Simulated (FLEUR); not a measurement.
TlF under changes of volume

One of the cells (22.140 Å³/atom); the others are scaled copies at fixed shape and fractional positions:

```xyz
2
Lattice="-1.9020 1.9020 3.0600 1.9020 -1.9020 3.0600 1.9020 1.9020 -3.0600" Properties=species:S:1:pos:R:3 pbc="T T T"
Tl    0.0000    0.0000    0.0000
F     0.0000    0.0000    3.0600
```

```yaml
Program: FLEUR MaX-R8.1 (later development tree)
Functional: PBE
Potentials_or_basis: all-electron
Basis: FLAPW
Kmax: 4.1 1/bohr
k_mesh: 10 × 10 × 10
Occupations: fermi-dirac, width 0.05 eV
Spin: no spin polarisation
```

```tsv
volume (Å³/atom)	energy over the lowest point (meV/atom)	gap on the mesh (eV)
20.811	43.03	1.82
21.254	29.74	1.90
21.697	?	?
22.140	11.34	2.04
22.583	5.63	2.11
23.025	1.93	2.18
23.468	0.00	2.24
```

What does the run at 21.697 Å³/atom give?

Energy over the lowest point 19.27 meV/atom; gap on the mesh 1.97 eV.

Worked out: A Birch-Murnaghan fit of order 3 (a polynomial in V^(-2/3)) to the other rows has its minimum at 23.79 Å³/atom, just outside them, with B0 = V·E''(V) = 28 GPa and B' = 5.2 at fixed shape and positions, which overstates the stiffness. It gives 19.28 meV/atom at 21.697 Å³/atom, against the run's 19.27. A straight line through the other rows of the gap, of slope 3.5 eV per unit of ln V (its deformation potential), gives 1.97 eV, against the run's 1.97.

Energies are extrapolated to zero smearing.

Caveats: spin-orbit coupling is left out, which as a rule narrows the gap of such compounds by several tenths of an eV.

A mesh can miss the band edges.

Run times: 7 timed runs behind this (PBE equation of state; inputs of 2 atoms) took 85 s to 1.7 min of wall time each (median 92 s), on one thread of Arm Neoverse V1. Launch command: `inpgen -f crystal.txt -profile fastHighL; fleur_MPI`. The hosts were shared, so the times are rough.
